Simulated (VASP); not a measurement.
A run of VASP 6.6.1 is set up as follows.

INCAR

```
PREC = Accurate ; ENCUT = 520
EDIFF = 1E-6 ; ISMEAR = 0
SIGMA = 0.05 ; LREAL = False
LASPH = True ; NELM = 80
ALGO = Normal ; ISIF = 2
LWAVE = False ; LCHARG = False
LDIPOL = True ; IDIPOL = 3
DIPOL = 0.5 0.5 0.500 ; GGA = PE
IBRION = 2 ; NSW = 40
EDIFFG = -0.005
```

File KPOINTS:

```
regular mesh
0
Gamma
  5 5 1
```

POSCAR

```
Bi2Se
1.0
    4.2553693368      0.0000000000      0.0000000000
    0.2110064524      4.2501346413      0.0000000000
    0.0000000000      0.0000000000     34.4981279000
Bi Se
4 2
Selective dynamics
Direct
    0.3035169926      0.3035169926      0.2174031015  F F F
    0.0214351598      0.0214351598      0.4508325189  F F F
    0.4659930687      0.4659930687      0.5491674811  T T T
    0.1839112359      0.1839112359      0.7825968985  T T T
    0.4968376873      0.4968376873      0.4677856787  F F F
    0.9905905412      0.9905905412      0.5322143213  T T T
```

Potentials or basis: VASP PAW PBE potentials, release 64 (Bi_d, Se).

Run with:

```bash
$ cat potpaw_PBE.64/Bi_d/POTCAR potpaw_PBE.64/Se/POTCAR > POTCAR
$ mpirun -np 1 vasp_std > vasp.out
```

Q: What does it give for the energy gained by relaxing?

A: 14.2 meV/atom.

Q: Predict the band gap on the k mesh.

A: None (metal or under the smearing width).

Step by step:
| step | energy change (eV) | largest force (eV/Å) | pressure (GPa) |
| --- | --- | --- | --- |
| 1 | 0.0000 | 0.6872 | -0.97 |
| 2 | -0.0209 | 0.6338 | -1.01 |
| 3 | -0.0597 | 0.5089 | -1.09 |
| 4 | -0.0591 | 0.3155 | -1.21 |
| 5 | -0.0698 | 0.3987 | -1.16 |
| 6 | -0.0701 | 0.4166 | -1.15 |
| 7 | -0.0739 | 0.3814 | -1.18 |
| 8 | -0.0774 | 0.3206 | -1.25 |
| 9 | -0.0774 | 0.3241 | -1.26 |
| 10 | -0.0789 | 0.3253 | -1.25 |
| 11 | -0.0811 | 0.3249 | -1.23 |
| 12 | -0.0825 | 0.3286 | -1.23 |
| 13 | -0.0850 | 0.3372 | -1.23 |
| 14 | -0.0851 | 0.3392 | -1.23 |
| 15 | -0.0851 | 0.3390 | -1.23 |
| 16 | -0.0852 | 0.3416 | -1.23 |

Caveat: spin-orbit coupling is left out, which moves the levels of the heavy elements; without dispersion, layers of such crystals drift apart on relaxing, which shifts levels and gaps; volumes and pressures include the vacuum.

Run time: the PBE relaxation behind this (6 atoms in its input) took 48 min on one MPI rank of Intel Xeon Platinum 8488C (Sapphire Rapids). The host was shared with other jobs.
